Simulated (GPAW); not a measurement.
## InGaP2: single point with PBE

The system is InGaP2.

```xyz
4
Lattice="2.0274 1.1705 6.6343 -2.0274 1.1705 6.6343 0.0000 -2.3410 6.6343" Properties=species:S:1:pos:R:3 pbc="T T T"
In    0.0000    0.0000    9.9466
Ga    0.0000    0.0000   19.8987
P     0.0000    0.0000    7.3650
P     0.0000    0.0000   17.5231
```

The cell comes from a database or a generator and needn't be the stable form of this composition.

```json
{"Program": "GPAW 26.7.0", "Task": "single point", "Functional": "PBE", "Potentials or basis": "GPAW PAW data sets (gpaw-data 1.2.1)", "Cutoff": "600 eV", "Basis": "pw", "k mesh": "8 × 8 × 8", "Occupations": "fermi-dirac, width 0.05 eV", "Spin": "no spin polarisation", "Maxiter": "150"}
```

```json
{
 "Pressure": "0.5 GPa",
 "Largest force": "0.156 eV/Å",
 "Band gap on the k mesh": "0.58 eV, direct"
}
```

Forces on the atoms (eV/Å):
```
In   0.000  0.000 -0.060
Ga   0.000  0.000  0.066
P    0.000  0.000  0.151
P    0.000  0.000 -0.156
```

Stress tensor (GPa, compression positive):
```
0.42 0.00 0.00
0.00 0.42 0.00
0.00 0.00 0.56
```

Levels at points of the mesh, in eV from the valence-band top:
```
           k point  band 9  band 10  band 11  band 12  band 13  band 14  band 15  band 16  band 17  band 18
(0.00, 0.00, 0.00)   -1.17    -1.17    -0.18     0.00     0.00     0.58     1.62     3.83     3.83     3.89
(0.50, 0.00, 0.00)   -5.31    -2.99    -2.85    -2.11    -1.59     2.01     2.87     4.33     4.56     5.81
(0.50, 0.50, 0.00)   -5.78    -2.49    -2.46    -1.09    -1.00     1.26     1.74     2.03     4.65     4.73
(0.50, 0.50, 0.50)   -3.53    -0.96    -0.96    -0.37    -0.37     1.16     2.33     4.30     4.30     4.80
```

Wall time 3.2 min on 1 thread of Arm Neoverse V2, on a shared host, peak memory 0.35 GiB.

Caveat: spin-orbit coupling is left out, which moves the levels of the heavy elements; the program warned that so skewed a cell can give wrong results. PBE gaps usually lie below the measured ones, often by a third to a half.
